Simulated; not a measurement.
**Equilibrium volume of BiTe by functional**

```xyz
2
Lattice="0.0000 3.2350 3.2350 3.2350 0.0000 3.2350 3.2350 3.2350 0.0000" Properties=species:S:1:pos:R:3 pbc="T T T"
Bi    0.0000    0.0000    0.0000
Te    3.2350    3.2350    3.2350
```

The conventional cell has a = 6.470 Å, b = 6.470 Å, c = 6.470 Å, α = 90.00°, β = 90.00°, γ = 90.00°. Bi (atom 1) has 6 Te at 3.23 Å as nearest neighbours. Te (atom 2) is surrounded by 6 Bi at 3.23 Å.

The cell is COD entry 9008604, as deposited and not checked against the literature; nothing was relaxed.

No spin–orbit coupling, which matters for the heavy atoms here.

All-electron LAPW, scalar-relativistic.

Settings: a Γ-centred 10×10×10 k mesh, Fermi–Dirac smearing of 0.08 eV, basis error target 0.5 meV/atom, no spin polarisation.

With PBE, a Birch–Murnaghan fit over five volumes gives V0 = 34.42 Å³/atom, B0 = 46.8 GPa and B0′ = 4.59. At the listed cell (33.86 Å³/atom) the functionals give these pressures:

```json
{"functional": "PBE", "P (GPa)": "0.81"}
{"functional": "LDA", "P (GPa)": "-2.77"}
{"functional": "PBEsol", "P (GPa)": "-1.66"}
{"functional": "r²SCAN", "P (GPa)": "0.02"}
```

Q: Taking the stiffness at this cell, B = B0 + B0′P = 50.5 GPa, to hold for all functionals, estimate each one's zero-pressure volume for this shape.

A: Murnaghan's form from the cell, V0 = V (1 − B0′P/B)^(−1/B0′), gives LDA 32.24, PBEsol 32.83, r²SCAN 33.87 Å³/atom, against 34.42 for PBE; in length, LDA -2.2 %, PBEsol -1.6 %, r²SCAN -0.5 % from PBE. Each functional's own stiffness differs, by 20 to 30 % at times, and the shifts of volume are uncertain by as much.

Q: A second LDA run at V/V(cell) = 1.04 gives -4.34 GPa. Use both LDA points to improve its estimate.

A: The mean modulus over that step is −ΔP/Δln V = 40 GPa. A Murnaghan curve with the same B0′ through both points has B0 = 56 GPa and V0 = 32.02 Å³/atom, which replaces the first estimate of 32.24.

Timing: 9 timed runs behind this (inputs of 2 atoms) needed 7 to 16 s of wall time each (median 10 s), on one thread of Intel Xeon 6975P-C (Granite Rapids), where recorded. Launch command of the longest: `dft run input.yaml --threads 1 --pin off --max-ram 2048MiB --backend cpu --events-out ev --progress --plain --runs-dir out`. Some hosts were shared with other jobs. The program was a development build.
